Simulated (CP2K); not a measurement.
Runs of CP2K 2026.2 on NbC (Niobocarbide). The structure is cubic, space group Fm-3m (No. 225). The conventional cell has a = 4.469 Å, b = 4.469 Å, c = 4.469 Å, α = 90.00°, β = 90.00°, γ = 90.00°. Nb (site symmetry m-3m) has 6 C at 2.23 Å as nearest neighbours. C (site symmetry m-3m) has 6 Nb at 2.23 Å as nearest neighbours. 

```csv
level,gap on the mesh (eV),pressure (GPa)
WC,none,1.0
PBEsol,none,(b)
SCAN,none,3.7
LDA,none,(a)
HLE16,none,-52.2
```

Alike in all rows: task atomic charges; potentials or basis POTENTIAL_UZH Nb GTH-PBE-q13, C GTH-PBE-q4; TZVP-MOLOPT-PBE-GTH basis; no spin polarisation; cell as given; k mesh 10 × 10 × 10; smearing fermi-dirac 0.05 eV.

Problem. Fill in the values left out.

Solution. (a) -3.0; (b) -0.4.

Caveats: the potentials were made for another functional, which shifts forces and pressure; the basis of atomic orbitals isn't converged, which shifts pressures, moduli and gaps; the potentials were made for a functional far from this one (some runs); the cell as given lies far from equilibrium (some runs).

A k mesh can miss the band edges, and the runs leave out spin-orbit coupling on Nb.

A gap of «none» marks a metal or a gap under the smearing width.

Time and hardware: 5 timed runs behind this (inputs of 2 atoms) needed 68 s to 2.6 min of wall time each (median 69 s), on one thread of Arm Neoverse V2. Launch command: `OMP_NUM_THREADS=1 cp2k.psmp -i nbc_charges.inp -o nbc_charges.out`. The hosts were shared with other jobs, which can slow a run.
